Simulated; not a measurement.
What a change of settings does to a run on EuSe

The geometry is COD entry 9008634, unchecked; take it as a test cell.

First run: DFT, r2SCAN, PAW with the program's default frozen-core files, scalar-relativistic.

Command: `dft run input.yaml --threads 1 --pin off --max-ram 3072MiB --backend cpu --events-out ev --progress --plain --runs-dir out` The run took 32 s on 1 thread of AMD EPYC 9R45 96-Core Processor (Zen 5), on a shared host.

```yaml
crystal:
  lattice:
    - [0.0, 3.0955, 3.0955]
    - [3.0955, 0.0, 3.0955]
    - [3.0955, 3.0955, 0.0]
  atoms:
    - { symbol: Eu, position: [0.0, 0.0, 0.0], spin: 7.0 }
    - { symbol: Se, position: [0.5, 0.5, 0.5] }
magnetization:
  spin_polarized: true
kpoints:
  mp_grid: { grid: [9, 9, 9] }
scf:
  occupations: { method: fermi_dirac, width: 0.05 }
hamiltonian:
  xc: r2scan
  pseudopotentials: { kind: paw }
output:
  forces: true
  stress: true
  efg: { contact_densities: true }
relax:
  f_tol: 0.005
  max_steps: 80
  cell: {}
```

Result: converged; relaxed volume 28.698 Å³/atom; moment 7.00 μB; 49 SCF iterations in all.

Where the f shell is localised, expect the real compound to differ from this run without U.

No spin–orbit coupling, which matters for the heavy atoms here.

The input is then changed:

```diff
@@ -12,5 +12,5 @@
   mp_grid: { grid: [9, 9, 9] }
 scf:
-  occupations: { method: fermi_dirac, width: 0.05 }
+  occupations: { method: cold, width: 0.001 }
 hamiltonian:
   xc: r2scan
@@ -24,3 +24,5 @@
   max_steps: 80
   cell: {}
+basis:
+  ecutrho_ratio: 8
```

Task: Predict the outcome of the changed run.

Result: It converged; energy at zero smearing -0.3 meV/atom from the first run; relaxed volume 28.703 Å³/atom; moment 7.00 μB; 36 SCF iterations in all.
